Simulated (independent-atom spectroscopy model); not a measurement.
Calculated thin-foil intensities (RBEB ionisation, xraylib yields and rates) for an ideal detector. Only a fixed set of main lines is modelled (Kα, Kβ; from Sc Lℓ, Lη, Lα, Lβ1-4,6,15, Lγ1-3; from Gd Mα and Mβ, which are rough), and Siegbahn partners within 80 eV are merged at their weighted mean. Lines under 0.5 % are left out. Conditions: 100 keV beam, spectrum up to 20 keV.

Problem. Which composition gives this spectrum?

```csv
energy (keV),relative intensity
0.811,3.4
0.831,0.79
0.929,54.1
0.949,13.9
1.022,2.7
2.622,100.0
2.816,8.1
8.041,44.9
8.905,6.0
```

In this model the signal per atom, relative to the largest, is 1.00 for the peak at 0.929, 0.924 for the peak at 2.622.

A. CuCl₃
B. CuCl₂
C. Cu₂Cl
D. CuCl

Solution. B. Assignments: 0.811 Cu Lℓ, 0.831 Cu Lη, 0.929 Cu Lα1,2, 0.949 Cu Lβ1, 1.022 Cu Lβ3,4, 2.622 Cl Kα1,2, 2.816 Cl Kβ1,3, 8.041 Cu Kα1,2, 8.905 Cu Kβ1,3. Intensity over signal per atom gives Cu 54.1/1.00 ≈ 54, Cl 100.0/0.924 ≈ 110, in the ratio 1 : 2.
